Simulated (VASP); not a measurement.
# CuO (Tenorite) (C2/c) in VASP: settings compared

The runs below take CuO (Tenorite) through equation of state, with PBE, PBEsol.

Program: VASP 6.6.1. These are calculated values, not measurements. Logs are shortened: lines on timing, memory, paths and dates and some standing lists are left out, and cuts for length are marked.

### Step 1. The crystal as given

The structure is monoclinic, space group C2/c (No. 15). The conventional cell has a = 4.684 Å, b = 3.423 Å, c = 5.129 Å, α = 90.00°, β = 99.54°, γ = 90.00°. Cu (site symmetry -1) has 4 O at 1.95 to 1.96 Å as nearest neighbours. O (site symmetry 2) has 4 Cu at 1.95 to 1.96 Å as nearest neighbours.

### Step 2. Equation of state, PBE, 9.53 Å³/atom (volume scaled by 0.94)

The input, INCAR:

```
ALGO = Normal
EDIFF = 1E-7
ENCUT = 520
GGA = PE
ISIF = 2
ISMEAR = -1
LASPH = True
LCHARG = False
LREAL = False
LWAVE = False
NBANDS = 25
NELM = 60
PREC = Accurate
SIGMA = 0.05
```

The input, KPOINTS:

```
k-points
0
Gamma
  10 10 5
```

The input, POSCAR:

```
CuO
1.0
    2.2940437287     -1.6763657078      0.0000000000
    2.2940437287      1.6763657078      0.0000000000
   -0.8326750593      0.0000000000      4.9546185987
Cu O
2 2
Direct
    0.5000000000      0.0000000000      0.5000000000
    0.0000000000      0.5000000000      0.0000000000
    0.4184000000      0.5816000000      0.7500000000
    0.5816000000      0.4184000000      0.2500000000
```

Potentials or basis: VASP PAW PBE potentials, release 64 (Cu, O).

Run with:

```sh
$ cat potpaw_PBE.64/Cu/POTCAR potpaw_PBE.64/O/POTCAR > POTCAR
$ mpirun -np 1 vasp_std > vasp.out
```

OUTCAR:

```text
EDIFF = 1E-7
   ENCUT = 520
   GGA = PE
   ISIF = 2
   ISMEAR = -1
   LASPH = True
   LREAL = False
   NELM = 60
   PREC = Accurate

 ion  position               nearest neighbor table
   1  0.500  0.000  0.500-   3 1.91   4 1.91   4 1.92   3 1.92
   2  0.000  0.500  0.000-   4 1.91   3 1.91   4 1.92   3 1.92
   3  0.418  0.582  0.750-   2 1.91   1 1.91   2 1.92   1 1.92
   4  0.582  0.418  0.250-   1 1.91   2 1.91   2 1.92   1 1.92

  LATTYP: Found a base centered monoclinic cell.
 ALAT       =     4.5880874574
 B/A-ratio  =     0.7307470589
 C/A-ratio  =     1.0950317057
 COS(beta)  =    -0.1657361228

  Lattice vectors:

 A1 = (   2.2940437287,  -1.6763657078,   0.0000000000)
 A2 = (   2.2940437287,   1.6763657078,   0.0000000000)
 A3 = (  -0.8326750593,   0.0000000000,   4.9546185987)

Analysis of symmetry for initial positions (statically):
=====================================================================
 Subroutine PRICEL returns:
 Original cell was already a primitive cell.

 Routine SETGRP: Setting up the symmetry group for a
 base centered monoclinic supercell.

 Subroutine GETGRP returns: Found  4 space group operations
 (whereof  2 operations were pure point group operations)
 out of a pool of  4 trial point group operations.

The static configuration has the point symmetry S_2 .
 The point group associated with its full space group is C_2h.

Analysis of symmetry for dynamics (positions and initial velocities):
=====================================================================
 Subroutine PRICEL returns:
 Original cell was already a primitive cell.

 Routine SETGRP: Setting up the symmetry group for a
 base centered monoclinic supercell.

 Subroutine GETGRP returns: Found  4 space group operations
 (whereof  2 operations were pure point group operations)
 out of a pool of  4 trial point group operations.

The dynamic configuration has the point symmetry S_2 .
 The point group associated with its full space group is C_2h.

 Subroutine INISYM returns: Found  4 space group operations
 (whereof  2 operations are pure point group operations),
 and found     1 'primitive' translations

----------------------------------------------------------------------------------------

[... 118 lines left out ...]
   LSORBIT =      F    spin-orbit coupling
   LASPH  =      T    aspherical Exc in radial PAW
   ENCUT  =  520.0 eV  38.22 Ry    6.18 a.u.   5.28  5.28  9.34*2*pi/ulx,y,z
   NELM   =     60;   NELMIN=  2; NELMDL= -5     # of ELM steps
   EDIFF  = 0.1E-06   stopping-criterion for ELM
   LREAL  =      F    real-space projection
   EDIFFG = 0.1E-05   stopping-criterion for IOM
   NSW    =      0    number of steps for IOM
   IBRION =     -1    ionic relax: 0-MD 1-quasi-New 2-CG
   NFREE  =      0    steps in history (QN), initial steepest desc. (CG)
   ISIF   =      2    stress and relaxation
   ISYM   =      2    0-nonsym 1-usesym 2-fastsym
   POTIM  = 0.5000    time-step for ionic-motion
   TEBEG  =    0.0;   TEEND  =   0.0 temperature during run
   PSTRESS=    0.0 pullay stress
   NELECT =      34.0000    total number of electrons
   NUPDOWN=      -1.0000    fix difference up-down
   EMIN   =  10.00;   EMAX   =-10.00  energy-range for DOS
   EFERMI =   0.00;   METHOD = LEGACY
   ISMEAR =    -1;   SIGMA  =   0.05  broadening in eV -4-tet -1-fermi 0-gaus
   EFERMI_NEDOS =   21; number of points for ismear=-14 and -15
   IALGO  =     38    algorithm
   IMIX   =      4    mixing-type and parameters
     AMIX     =   0.40;   BMIX     =  1.00
     AMIX_MAG =   1.60;   BMIX_MAG =  1.00
  volume/ion in A,a.u.               =       9.53        64.29
  Fermi-wavevector in a.u.,A,eV,Ry     =   1.576029  2.978263 33.795074  2.483868
  Thomas-Fermi vector in A             =   2.676924
   LORBIT       =      0    0 simple, 1 ext, 2 COOP (PROOUT), +10 PAW based schemes
   GGA     = PE    functional components
   LHFCALC =     F    Hartree Fock is set to
   AEXX    =    0.0000 exact exchange contribution
   IVDW    =     0    specifies the selected vdW correction
   LEPSILON=     F    determine dielectric tensor
   LRPA    =     F    only Hartree local field effects (RPA)
 non-spin polarized calculation
  energy-cutoff  :      520.00
  volume of cell :       38.11
 maximum number of plane-waves:      1039
 NGX is ok and might be reduce to    24
   NGX = 11   NGY = 11   NGZ = 19

 number of electron      33.9999992 magnetization

 Free energy of the ion-electron system (eV)
  ---------------------------------------------------
  ext. energy  EPLUGINS =         0.00000000
  ---------------------------------------------------
  free energy    TOTEN  =       -19.33324582 eV

  energy without entropy =      -19.31480979  energy(sigma->0) =      -19.32402780

 E-fermi :   6.6009     XC(G=0): -12.2729

 val. band max:        6.5791107151   @ k =   0.4000   0.0000   0.0000
 cond. band min:       6.6036970637   @ k =  -0.1000   0.0000   0.4000
 fundamental gap:      0.0245863486
 Fermi energy:         6.6009015986

 k-point     1 :       0.0000    0.0000    0.0000
  band No.  band energies     occupation
      1     -13.9507      2.00000
      2     -12.4443      2.00000
      3      -2.2055      2.00000
      4       0.5518      2.00000
      5       0.9660      2.00000
      6       2.9550      2.00000
[... 1109 lines left out ...]
     24      22.2268      0.00000
     25      24.0161      0.00000

 [... further k-points ...]

------------------------ aborting loop because EDIFF is reached ----------------------------------------

  FORCE on cell =-STRESS in cart. coord.  units (eV):
  Direction    XX          YY          ZZ          XY          YZ          ZX
  --------------------------------------------------------------------------------------
  -------------------------------------------------------------------------------------
  Total        4.8711846      4.2380598      5.1326161      0.0000000      0.0000000     -0.7115969
  in kB      204.8021393    178.1832936    215.7936576      0.0000000      0.0000000    -29.9180937
  external PRESSURE =     199.5930302 kB  Pullay stress =       0.0000000 kB

 VOLUME and BASIS-vectors are now :
 -----------------------------------------------------------------------------
  energy-cutoff  :      520.00
  volume of cell :       38.11
      direct lattice vectors                 reciprocal lattice vectors
     2.294043729 -1.676365708  0.000000000     0.217955741 -0.298264274  0.036629723
     2.294043729  1.676365708  0.000000000     0.217955741  0.298264274  0.036629723
    -0.832675059  0.000000000  4.954618599     0.000000000  0.000000000  0.201831883

 POSITION                                       TOTAL-FORCE (eV/Angst)
 -----------------------------------------------------------------------------------
      0.73068     -0.83818      2.47731        -0.000000      0.000000      0.000000
      1.14702      0.83818      0.00000        -0.000000     -0.000000      0.000000
      1.66954      0.27358      3.71596         0.000000      0.001047      0.000000
      2.08587     -0.27358      1.23865         0.000000     -0.001047      0.000000
 -----------------------------------------------------------------------------------
    total drift:                                0.000000     -0.000000     -0.000000

  FREE ENERGIE OF THE ION-ELECTRON SYSTEM (eV)
  ---------------------------------------------------
  free  energy   TOTEN  =       -19.3332458186 eV

  energy  without entropy=      -19.3148097868  energy(sigma->0) =      -19.32402780
```

OSZICAR:

```text
N       E                     dE             d eps       ncg     rms          rms(c)
DAV:   1     0.293103851808E+03    0.29310E+03   -0.16508E+04  7562   0.221E+03
DAV:   2     0.100468267593E+02   -0.28306E+03   -0.26103E+03  7170   0.402E+02
DAV:   3    -0.242919875258E+02   -0.34339E+02   -0.32431E+02  8598   0.155E+02
DAV:   4    -0.253916272490E+02   -0.10996E+01   -0.10932E+01  8736   0.298E+01
DAV:   5    -0.254115538189E+02   -0.19927E-01   -0.19917E-01  9186   0.357E+00    0.174E+01
DAV:   6    -0.222786014944E+02    0.31330E+01   -0.32730E+01 10011   0.150E+02    0.122E+01
DAV:   7    -0.192833232583E+02    0.29953E+01   -0.90015E+00  8555   0.113E+02    0.260E+00
DAV:   8    -0.193697478080E+02   -0.86425E-01   -0.13593E+00  7669   0.808E+00    0.164E+00
DAV:   9    -0.193378471971E+02    0.31901E-01   -0.53696E-02 12372   0.679E+00    0.515E-01
DAV:  10    -0.193337949127E+02    0.40523E-02   -0.13313E-02 10758   0.200E+00    0.316E-01
DAV:  11    -0.193331676874E+02    0.62723E-03   -0.55816E-03 10681   0.708E-01    0.451E-02
DAV:  12    -0.193332110295E+02   -0.43342E-04   -0.22408E-04  8890   0.159E-01    0.301E-02
DAV:  13    -0.193332479208E+02   -0.36891E-04   -0.34715E-05 10537   0.668E-02    0.110E-02
DAV:  14    -0.193332460086E+02    0.19122E-05   -0.14616E-06 11495   0.350E-02    0.491E-03
DAV:  15    -0.193332458699E+02    0.13871E-06   -0.17537E-06 10751   0.148E-02    0.465E-04
DAV:  16    -0.193332458186E+02    0.51306E-07   -0.51638E-08  4033   0.272E-03
   1 F= -.19333246E+02 E0= -.19324028E+02  d E =-.184360E-01
```

stdout:

```text
POSCAR found type information on POSCAR CuO
 POSCAR found :  2 types and       4 ions
 scaLAPACK will be used
 LDA part: xc-table for (Slater+PW92), standard interpolation
 POSCAR, INCAR and KPOINTS ok, starting setup
 FFT: planning ... GRIDC
 FFT: planning ... GRID_SOFT
 FFT: planning ... GRID
 WAVECAR not read
 entering main loop
```

Wall time 51 s (1 thread of Intel Xeon 6975P-C (Granite Rapids), shared host); peak memory 0.24 GiB.

Results:

| Property | Result |
| --- | --- |
| Free energy | -19.3332 eV |
| Pressure | 20.0 GPa |
| Band gap on the k mesh | none (metal or under the smearing width) |

Caveat: the run has no spin polarisation; semilocal functionals often make such compounds metallic where correlation or magnetic order opens a gap, which also shifts bond lengths.

### Step 3. Equation of state, PBE, 9.73 Å³/atom (volume scaled by 0.96)

The input, INCAR:

```
SYSTEM = CuO
PREC     = Accurate       ! precision mode
ENCUT    = 520            ! plane-wave cutoff, eV
EDIFF    = 1E-7           ! SCF threshold, eV
ISMEAR   = -1             ! smearing method
SIGMA    = 0.05           ! smearing width, eV
LREAL    = .FALSE.        ! projectors in reciprocal space
LASPH    = .TRUE.         ! aspherical terms in the spheres
NELM     = 100            ! most SCF steps
ALGO     = Normal         ! electronic algorithm
ISIF     = 2              ! what is computed and relaxed
LWAVE    = .FALSE.        ! write WAVECAR
LCHARG   = .FALSE.        ! write CHGCAR
GGA      = PE             ! functional
NBANDS   = 25             ! bands
```

The input, KPOINTS:

```
Automatic mesh
0
G
  10 10 5
  0 0 0
```

The input, POSCAR:

```
CuO
1.0
    2.3101994985     -1.6881714891      0.0000000000
    2.3101994985      1.6881714891      0.0000000000
   -0.8385391614      0.0000000000      4.9895114286
Cu O
2 2
Direct
    0.5000000000      0.0000000000      0.5000000000
    0.0000000000      0.5000000000      0.0000000000
    0.4184000000      0.5816000000      0.7500000000
    0.5816000000      0.4184000000      0.2500000000
```

Potentials or basis: VASP PAW PBE potentials, release 64 (Cu, O).

Run with:

```sh
$ cat potpaw_PBE.64/Cu/POTCAR potpaw_PBE.64/O/POTCAR > POTCAR
$ mpirun -np 1 vasp_std > vasp.out
```

It took 55 s on 1 thread of Intel Xeon 6975P-C (Granite Rapids), shared host; peak memory 0.24 GiB.

The run converged. Its results:

| Property | Result |
| --- | --- |
| Free energy | -19.4226 eV |
| Pressure | 14.9 GPa |
| Largest force | 0.079 eV/Å |
| Band gap on the k mesh | none (metal or under the smearing width) |

Caveat: the run has no spin polarisation; semilocal functionals often make such compounds metallic where correlation or magnetic order opens a gap, which also shifts bond lengths.

### Step 4. Equation of state, PBE, 9.93 Å³/atom (volume scaled by 0.98)

The input, INCAR:

```
ALGO = Normal ; EDIFF = 1E-7
ENCUT = 520 ; GGA = PE
ISIF = 2 ; ISMEAR = -1
LASPH = True ; LCHARG = False
LREAL = False ; LWAVE = False
NBANDS = 25 ; NELM = 100
PREC = Accurate ; SIGMA = 0.05
```

The input, KPOINTS:

```
k-points
0
Gamma
  10 10 5
```

The input, POSCAR:

```
CuO
1.0
    2.3261324123     -1.6998144190      0.0000000000
    2.3261324123      1.6998144190      0.0000000000
   -0.8443223728      0.0000000000      5.0239229397
Cu O
2 2
Direct
    0.5000000000      0.0000000000      0.5000000000
    0.0000000000      0.5000000000      0.0000000000
    0.4184000000      0.5816000000      0.7500000000
    0.5816000000      0.4184000000      0.2500000000
```

Run with:

```sh
$ cat potpaw_PBE.64/Cu/POTCAR potpaw_PBE.64/O/POTCAR > POTCAR
$ mpirun -np 1 vasp_std > vasp.out
```

It took 52 s on 1 thread of Intel Xeon 6975P-C (Granite Rapids), shared host; peak memory 0.24 GiB.

The run converged. Its results:

```
Free energy            : -19.4878 eV
Pressure               : 10.4 GPa
Largest force          : 0.152 eV/Å
Band gap on the k mesh : none (metal or under the smearing width)
```

Caveat: the run has no spin polarisation; semilocal functionals often make such compounds metallic where correlation or magnetic order opens a gap, which also shifts bond lengths.

### Step 5. Equation of state, PBE, 10.34 Å³/atom (volume scaled by 1.02)

The input, INCAR:

```
SYSTEM = CuO
ALGO = Normal
EDIFF = 1E-7
ENCUT = 520
GGA = PE
ISIF = 2
ISMEAR = -1
LASPH = .TRUE.
LCHARG = .FALSE.
LREAL = .FALSE.
LWAVE = .FALSE.
NBANDS = 25
NELM = 60
PREC = Accurate
SIGMA = 0.05
```

The input, KPOINTS:

```
k-points
0
G
  10 10 5
  0 0 0
```

The input, POSCAR:

```
CuO
1.0
    2.3573593924     -1.7226334429      0.0000000000
    2.3573593924      1.7226334429      0.0000000000
   -0.8556569116      0.0000000000      5.0913661947
Cu O
2 2
Direct
    0.5000000000      0.0000000000      0.5000000000
    0.0000000000      0.5000000000      0.0000000000
    0.4184000000      0.5816000000      0.7500000000
    0.5816000000      0.4184000000      0.2500000000
```

Run with:

```sh
$ cat potpaw_PBE.64/Cu/POTCAR potpaw_PBE.64/O/POTCAR > POTCAR
$ mpirun -np 1 vasp_std > vasp.out
```

It took 54 s on 1 thread of Intel Xeon 6975P-C (Granite Rapids), shared host; peak memory 0.24 GiB.

It converged, with:

```
Free energy            : -19.5555 eV
Pressure               : 2.8 GPa
Largest force          : 0.281 eV/Å
Band gap on the k mesh : none (metal or under the smearing width)
```

Caveat: the run has no spin polarisation; semilocal functionals often make such compounds metallic where correlation or magnetic order opens a gap, which also shifts bond lengths.

### Step 6. Equation of state, PBE, 10.54 Å³/atom (volume scaled by 1.04)

The input, INCAR:

```
PREC = Accurate
ENCUT = 520
EDIFF = 1E-7
ISMEAR = -1
SIGMA = 0.05
LREAL = False
LASPH = True
NELM = 100
ALGO = Normal
ISIF = 2
LWAVE = False
LCHARG = False
GGA = PE
NBANDS = 25
```

The input, KPOINTS:

```
Automatic mesh
0
Gamma
  10 10 5
```

The input, POSCAR:

```
CuO
1.0
    2.3726673498     -1.7338196878      0.0000000000
    2.3726673498      1.7338196878      0.0000000000
   -0.8612132810      0.0000000000      5.1244279405
Cu O
2 2
Direct
    0.5000000000      0.0000000000      0.5000000000
    0.0000000000      0.5000000000      0.0000000000
    0.4184000000      0.5816000000      0.7500000000
    0.5816000000      0.4184000000      0.2500000000
```

Potentials or basis: VASP PAW PBE potentials, release 64 (Cu, O).

Run with:

```sh
$ cat potpaw_PBE.64/Cu/POTCAR potpaw_PBE.64/O/POTCAR > POTCAR
$ mpirun -np 1 vasp_std > vasp.out
```

It took 55 s on 1 thread of Intel Xeon 6975P-C (Granite Rapids), shared host; peak memory 0.24 GiB.

It converged, with:

```
Free energy            : -19.5624 eV
Pressure               : -0.5 GPa
Largest force          : 0.337 eV/Å
Band gap on the k mesh : none (metal or under the smearing width)
```

Caveat: the run has no spin polarisation; semilocal functionals often make such compounds metallic where correlation or magnetic order opens a gap, which also shifts bond lengths.

### Step 7. Equation of state, PBE, 10.74 Å³/atom (volume scaled by 1.06)

The input, INCAR:

```
SYSTEM = CuO
  PREC = Accurate
  ENCUT = 520
  EDIFF = 1E-7
  ISMEAR = -1
  SIGMA = 0.05
  LREAL = .False.
  LASPH = .True.
  NELM = 100
  ALGO = Normal
  ISIF = 2
  LWAVE = .False.
  LCHARG = .False.
  GGA = PE
  NBANDS = 25
```

The input, KPOINTS:

```
Automatic mesh
0
Gamma
  10 10 5
  0 0 0
```

The input, POSCAR:

```
CuO
1.0
    2.3877802882     -1.7448634230      0.0000000000
    2.3877802882      1.7448634230      0.0000000000
   -0.8666988638      0.0000000000      5.1570684890
Cu O
2 2
Direct
    0.5000000000      0.0000000000      0.5000000000
    0.0000000000      0.5000000000      0.0000000000
    0.4184000000      0.5816000000      0.7500000000
    0.5816000000      0.4184000000      0.2500000000
```

Run with:

```sh
$ cat potpaw_PBE.64/Cu/POTCAR potpaw_PBE.64/O/POTCAR > POTCAR
$ mpirun -np 1 vasp_std > vasp.out
```

Wall time 58 s (1 thread of Intel Xeon 6975P-C (Granite Rapids), shared host); peak memory 0.25 GiB.

It converged, with:

* Free energy: -19.5537 eV
* Pressure: -3.4 GPa
* Largest force: 0.389 eV/Å
* Band gap on the k mesh: none (metal or under the smearing width)

Caveat: the run has no spin polarisation; semilocal functionals often make such compounds metallic where correlation or magnetic order opens a gap, which also shifts bond lengths.

### Step 8. Equation of state, PBE

Potentials or basis: VASP PAW PBE potentials, release 64 (Cu, O).

This step only gathers the single runs of the series.

What came out:

```
Equilibrium volume                        : 10.52 Å³/atom
Bulk modulus at fixed shape and positions : 161 GPa
Pressure derivative of the bulk modulus   : 4.7
```

Energy against volume, from the lowest point:
```
volume (Å³/atom)  energy (meV/atom)
           9.527              57.30
           9.730              34.97
           9.932              18.66
          10.135               7.78
          10.338               1.72
          10.540               0.00
          10.743               2.17
```

Caveat: the cell was scaled at fixed shape and fractional positions, which overstates the stiffness of a crystal with free parameters, most of all of layers and chains; the run has no spin polarisation.

### Step 9. Equation of state, PBEsol, 9.53 Å³/atom (volume scaled by 0.94)

The input, INCAR:

```
SYSTEM = CuO
  ALGO = Normal
  EDIFF = 1E-7
  ENCUT = 520
  GGA = PS
  ISIF = 2
  ISMEAR = -1
  LASPH = .TRUE.
  LCHARG = .FALSE.
  LREAL = .FALSE.
  LWAVE = .FALSE.
  NBANDS = 25
  NELM = 60
  PREC = Accurate
  SIGMA = 0.05
```

The input, KPOINTS:

```
k-points
0
G
  10 10 5
  0 0 0
```

The input, POSCAR:

```
CuO
1.0
    2.2940437287     -1.6763657078      0.0000000000
    2.2940437287      1.6763657078      0.0000000000
   -0.8326750593      0.0000000000      4.9546185987
Cu O
2 2
Direct
    0.5000000000      0.0000000000      0.5000000000
    0.0000000000      0.5000000000      0.0000000000
    0.4184000000      0.5816000000      0.7500000000
    0.5816000000      0.4184000000      0.2500000000
```

Potentials or basis: VASP PAW PBE potentials, release 64 (Cu, O).

Run with:

```sh
$ cat potpaw_PBE.64/Cu/POTCAR potpaw_PBE.64/O/POTCAR > POTCAR
$ mpirun -np 1 vasp_std > vasp.out
```

It took 91 s on 1 thread of AMD EPYC 9R45 (Zen 5), shared host; peak memory 0.21 GiB.

The run converged. Its results:

- Free energy: -21.2886 eV
- Pressure: 10.5 GPa
- Largest force: 0.108 eV/Å
- Band gap on the k mesh: none (metal or under the smearing width)

Caveat: the PAW data sets were made with another functional, which shifts forces and pressure a little; the run has no spin polarisation; semilocal functionals often make such compounds metallic where correlation or magnetic order opens a gap, which also shifts bond lengths.

[end of part 1 of 2]
